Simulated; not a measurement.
Runs of the program on NiI2. Symmetry: R-3m, No. 166, trigonal system. Conventional cell: a = 3.892 Å, b = 3.892 Å, c = 19.634 Å, α = 90.00°, β = 90.00°, γ = 120.00°. I (site symmetry 3m) has 3 Ni at 2.78 Å as nearest neighbours. Around Ni (site symmetry -3m) lie 6 I at 2.78 Å.

```tsv
level	share of exact exchange	gap on the mesh (eV)	pressure (GPa)	moment (μB)	largest force (eV/Å)
r2SCAN0 form with a typed share of exact exchange	0.35	(d)	1.3	2.00	0.59
r2SCAN0	0.25	(c)	1.0	2.00	0.64
r2SCAN0 form with a typed share of exact exchange	0	0.81	(b)	2.00	0.77
r2SCAN0 form with a typed share of exact exchange	0.5	5.90	1.7	2.00	0.52
r2SCAN0 form with a typed share of exact exchange	0.15	2.33	0.7	2.00	(a)
```

Alike in all rows: task single point; potentials or basis built-in PAW; spin collinear, ferromagnetic start; cell as given; k mesh 5 × 5 × 5; cutoff (eV) 500; smearing fermi-dirac 0.05 eV.

Problem. Estimate the missing entries.

Solution. (a) 0.70; (b) 0.2; (c) 3.39; (d) 4.47.

Caveats: the magnetic or orbital state may not be the lowest; odd divisions of the mesh miss points on the zone boundary, where band edges often lie, so the gap on the mesh can be too wide; spin-orbit coupling is left out, which moves the levels of the heavy elements; the PAW data sets come from PBE, with cores solved anew for the run's functional, which leaves a small shift of forces and pressure; the thresholds are loose for stress (some runs).

A k mesh can miss the band edges, and the runs leave out spin-orbit coupling on I.

Timing: 5 timed runs behind this (inputs of 3 atoms) took 19 s to 4.4 min of wall time each (median 3.7 min), on 2 threads of Arm Neoverse V2. Of these: r2SCAN0 single point, 4 min. Launch command: `dft run input.yaml --threads 2 --pin off --max-ram 5632MiB --backend cpu --events-out ev --progress --plain --runs-dir out`. The hosts were shared with other jobs. The program was a development build.
